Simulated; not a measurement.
MoIr:

```
Ir Mo
1.0
     4.42900    0.00000    0.00000
     0.00000    2.75200    0.00000
     0.00000    0.00000    4.80400
Ir Mo
2 2
Direct
  0.75000 0.50000 0.33300
  0.25000 0.50000 0.66700
  0.75000 0.00000 0.83300
  0.25000 0.00000 0.16700
```

```yaml
Program: an electronic-structure code
Task: single point
Functional: PBE
Potentials_or_basis: built-in PAW
Cutoff: "420 eV (not typed: the program's choice for these potentials)"
k_mesh: 6 × 10 × 6
Occupations: fermi-dirac, width 0.05 eV
Spin: no spin polarisation
```

On this cell: pressure 7.2 GPa; largest force 0.650 eV/Å; band gap on the k mesh none (metal or under the smearing width).

The same run follows on a disturbed copy (atoms moved at random, drawn with an rms of 0.05 Å):

```
CELL_PARAMETERS angstrom
4.42900 0.00000 0.00000
0.00000 2.75200 0.00000
0.00000 0.00000 4.80400
ATOMIC_POSITIONS crystal
Ir 0.73858 0.47955 0.33510
Ir 0.23730 0.50553 0.67724
Mo 0.75391 0.00538 0.84197
Mo 0.24632 0.99688 0.16822
```

Task: What changes?

Result: The energy (extrapolated to zero smearing) moves by +8.7 meV/atom; pressure 7.7 GPa; largest force 0.767 eV/Å; band gap on the k mesh none (metal or under the smearing width).

Forces in eV/Å, atoms in the order of the input:
```
Ir   0.265  0.505 -0.267
Ir   0.567 -0.159  0.155
Mo  -0.571 -0.224 -0.460
Mo  -0.262 -0.122  0.572
```

Stress tensor (GPa, compression positive):
```
 7.15  0.07 -0.02
 0.07  7.70  0.81
-0.02  0.81  8.39
```

Of two timed runs behind this (PBE single point; inputs of 4 atoms), the shorter took 4.4 s of wall time and the longer 21 s, on 2 threads of Arm Neoverse V1. Launch command: `dft run input.yaml --threads 2 --pin off --max-ram 5120MiB --backend cpu --events-out ev --progress --plain --runs-dir out`. The hosts were shared, so the times are rough. The program was a development build.
